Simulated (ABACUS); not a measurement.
Set up this calculation in ABACUS 3.10.1, as the native input.

```yaml
Task: single point
Functional: PBEsol
Potentials_or_basis: GBRV ultrasoft 1.5 PBE
Cutoff: 544 eV
Density_cutoff: 4354 eV
Basis: plane waves
k_mesh: 4 × 4 × 7
Occupations: fermi-dirac, width 0.05 eV
Spin: no spin polarisation
Radial_cutoff_of_the_potentials_pseudo_rcut: 10 bohr
SCF_threshold_on_the_density: 1e-08
Max_SCF_steps: 100
Eigensolver: dav
Mixing: broyden
Mixing_share: 0.7
Symmetry_key: 1
```

Crystal: P2Ru.

```xyz
6
Lattice="5.1169 0.0000 0.0000 0.0000 5.8915 0.0000 0.0000 0.0000 2.8709" Properties=species:S:1:pos:R:3 pbc="T T T"
Ru    2.5585    2.9457    1.4354
Ru    0.0000    0.0000    0.0000
P     1.7310    5.1415    1.4354
P     3.3859    0.7500    1.4354
P     4.2895    3.6957    0.0000
P     0.8274    2.1958    0.0000
```

These files were run (other wordings do the same):

INPUT

```
INPUT_PARAMETERS
suffix              P2Ru
calculation         scf
basis_type          pw
pseudo_dir          ./
latname             so
symmetry            1
dft_functional      pbesol
ecutwfc             40
pseudo_rcut         10
nspin               1
nbands              38
ks_solver           dav
smearing_method     fd
smearing_sigma      0.00367493
scf_thr             1e-08
scf_nmax            100
mixing_type         broyden
mixing_beta         0.7
cal_force           1
cal_stress          1
ecutrho             320
out_chg             1
out_pot             2
out_elf             0
kpar                4
```

STRU

```
ATOMIC_SPECIES
Ru 101.0700 ru_pbe_v1.2.uspp.F.UPF
P 30.9738 p_pbe_v1.5.uspp.F.UPF

LATTICE_CONSTANT
9.6695396071

LATTICE_PARAMETERS
1.1513807188 0.5610623620

ATOMIC_POSITIONS
Direct

Ru
0.0
2
0.5000000000 0.5000000000 0.5000000000 1 1 1
0.0000000000 0.0000000000 0.0000000000 1 1 1

P
0.0
4
0.3383000000 0.8727000000 0.5000000000 1 1 1
0.6617000000 0.1273000000 0.5000000000 1 1 1
0.8383000000 0.6273000000 0.0000000000 1 1 1
0.1617000000 0.3727000000 0.0000000000 1 1 1
```

KPT

```
K_POINTS
0
Gamma
4 4 7 0 0 0
```

Potentials or basis: GBRV ultrasoft 1.5 PBE, plane waves.

The run is started by

```console
$ OMP_NUM_THREADS=1 mpirun -np 4 abacus > log
```

It gave:

```yaml
Pressure: -1.9 GPa
Largest_force: 0.186 eV/Å
Band_gap_on_the_k_mesh: 0.54 eV, indirect (least direct gap 1.03 eV)
```

Caveat: there are fewer bands than atomic start orbitals, so a level may be missed at k points of high symmetry; the potentials were made for another functional, which shifts forces and pressure; an odd mesh through Γ misses points on the zone boundary, where band edges often lie.

It took 2.9 min on 4 MPI ranks on Intel(R) Xeon(R) Processor @ 2.50GHz (Skylake/Cascade Lake), on a shared host, peak memory 1.2 GiB a rank.
